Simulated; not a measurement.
An 18-atom cell of K2Ag4S3 (C2/m) from a materials database, relaxed with r2SCAN. It is monoclinic, C2/m (No. 12); a = 17.569 Å, b = 4.266 Å, c = 11.585 Å, β = 108.2° in the conventional setting, 22.91 Å³ an atom. Around K lie 6 S at 3.32–3.33 Å; around K lie 6 S at 3.13–3.36 Å; around Ag lie 3 S at 2.56–2.60 Å; around Ag lie 3 S at 2.48–2.68 Å; around Ag lie 3 S at 2.53–2.70 Å; around Ag lie 3 S at 2.50–2.73 Å; around S lie 6 Ag at 2.60–2.73 Å and 3 K at 3.33–3.36 Å; around S lie 3 Ag at 2.48–2.50 Å and 4 K at 3.13–3.33 Å (further sites aren't listed).

```cif
data_structure
_symmetry_space_group_name_H-M 'C2/m'
_symmetry_Int_Tables_number 12
_cell_length_a 17.5689
_cell_length_b 4.2662
_cell_length_c 11.5845
_cell_angle_alpha 90.000
_cell_angle_beta 108.245
_cell_angle_gamma 90.000
_cell_volume 824.64
loop_
_atom_site_label
_atom_site_type_symbol
_atom_site_symmetry_multiplicity
_atom_site_Wyckoff_symbol
_atom_site_fract_x
_atom_site_fract_y
_atom_site_fract_z
_atom_site_occupancy
K1 K 4 i 0.81341 0.00000 0.65865 1
K2 K 4 i 0.66783 0.00000 0.84037 1
Ag1 Ag 4 i 0.59199 0.00000 0.51125 1
Ag2 Ag 4 i 0.58890 0.00000 0.08488 1
Ag3 Ag 4 i 0.97775 0.00000 0.36772 1
Ag4 Ag 4 i 0.98689 0.00000 0.12218 1
S1 S 4 i 0.53325 0.00000 0.27538 1
S2 S 4 i 0.64596 0.50000 0.04047 1
S3 S 4 i 0.66228 0.50000 0.61404 1
```

3 runs of the program on this cell differ in the functional (and in the settings that go with it). Levels are in eV from each run's valence top; v1 is the last filled band, c1 the first empty one.

Run A, mean stress +1.2 GPa (compression positive):
```tsv
point	v2	v1	c1	c2
Γ	-0.37	0.00	0.11	1.31
C	-1.21	-1.14	1.16	1.91
Y₂	-0.31	-0.09	0.58	1.34
M₂	-0.27	-0.23	0.64	1.01
```

Run B, mean stress 0.0 GPa (compression positive):
```tsv
point	v2	v1	c1	c2
Γ	-0.36	0.00	0.38	1.72
C	-1.26	-1.19	1.48	2.23
Y₂	-0.30	-0.09	0.82	1.76
M₂	-0.28	-0.23	0.90	1.33
```

Run C, mean stress +0.7 GPa (compression positive):
```tsv
point	v2	v1	c1	c2
Γ	-0.43	0.00	0.89	2.33
C	-1.37	-1.29	1.99	2.86
Y₂	-0.36	-0.10	1.35	2.37
M₂	-0.31	-0.25	1.44	1.94
```

**Question.** Match the runs to PBE, r2SCAN, HSE06.

**Answer.** A is PBE, B is r2SCAN, C is HSE06. In order of the gap: PBE 0.11, r2SCAN 0.38, HSE06 0.89 eV. The stress vanishes for r2SCAN, which relaxed the cell.

(Simulation; spin polarisation is off.)

Spin-orbit coupling is left out.

The stress of a hybrid is loosely converged in these runs.

Gaps or overlaps of about a tenth of an eV are at the limit of these meshes: between the points read a gap can be smaller or closed.

The meshes of the hybrids are coarse, so their gaps aren't converged to the digits shown.

Wall times with 18 atoms in the input: PBE band structure, 28 s; r2SCAN single point, 34 s; PBE relaxation, 38 s; r2SCAN relaxation, 47 s; HSE06 single point, 3.2 min. They ran on one NVIDIA H100 GPU, with 5 threads of AMD EPYC 7R13 (Zen 3). Each time covers all that its run computed. The hosts were shared, and the program was a development build.
